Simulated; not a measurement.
## Calculated ¹²¹Sb NMR of the central transition for SbICl8

Cell: a structure deposited in the COD whose atoms were relaxed with PBE, the cell held.

Space group P4_1 (No. 76); a = 6.9800, c = 24.2000 Å.

```
site  Wyckoff  site symmetry       x       y       z
  Sb       4a              1  0.2325  0.9901  0.0009
   I       4a              1  0.7560  0.8503  0.1224
 Cl9       4a              1  0.2643  0.7428  0.0670
Cl13       4a              1  0.3920  0.2203  0.0568
Cl17       4a              1  0.0907  0.5147  0.2022
Cl21       4a              1  0.1996  0.0421  0.1912
Cl25       4a              1  0.7758  0.5820  0.0626
Cl29       4a              1  0.7257  0.1754  0.1864
Cl33       4a              1  0.9242  0.0999  0.0452
Cl37       4a              1  0.5771  0.6816  0.1897
```

One atom of each set is listed.

Method: Kohn–Sham DFT, PBE, plane waves and PAW, scalar-relativistic, 420 eV cutoff, Γ-centred 4×4×2 k-points, Fermi–Dirac smearing 0.02 eV.

¹²¹Sb has I = 5/2 and Q = -543.0 mb (Pyykkö 2018); at 35.2 T its Larmor frequency is ν₀ = 361.0 MHz (from the bare nuclear moment; shielding lowers the observed one by a per cent or two). Only the quadrupole interaction is simulated: positions count from each site's isotropic chemical shift, and shift anisotropy, dipolar and J coupling are left out.

Q: What does the ¹²¹Sb spectrum (static powder) show for each site?

A: 

```csv
site,first shell,C_Q (MHz),η,P_Q (MHz),δ_QIS (ppm),breadth (kHz)
Sb,6 Cl at 2.36–2.55 Å,87.7,0.46,90.8,-379,941
```

δ_QIS = −(ν_Q²/30ν₀²)[I(I+1) − 3/4](1 + η²/3) × 10⁶ ppm with ν_Q = 3|C_Q|/[2I(2I−1)]; it falls as 1/B₀² in ppm, and the breadth as 1/B₀ in kHz.

Without spin–orbit coupling (the program notes it for Sb) the gradients can shift by some per cent, and by up to a factor of two, as the program warns. With these PAW files V_zz is typically within 2 to 3 % of all-electron values, but misses above 10 % occur on Sb.

The relaxation (9 steps) took 17 min of wall time (17 min of CPU time) and 2.8 GiB at its peak, on 1 thread of Intel Xeon 6975P-C (Granite Rapids) (x86_64; 16 cores open to the job, memory cap 3.0 GiB, no GPU), a shared host with a load of 0.2 a core.
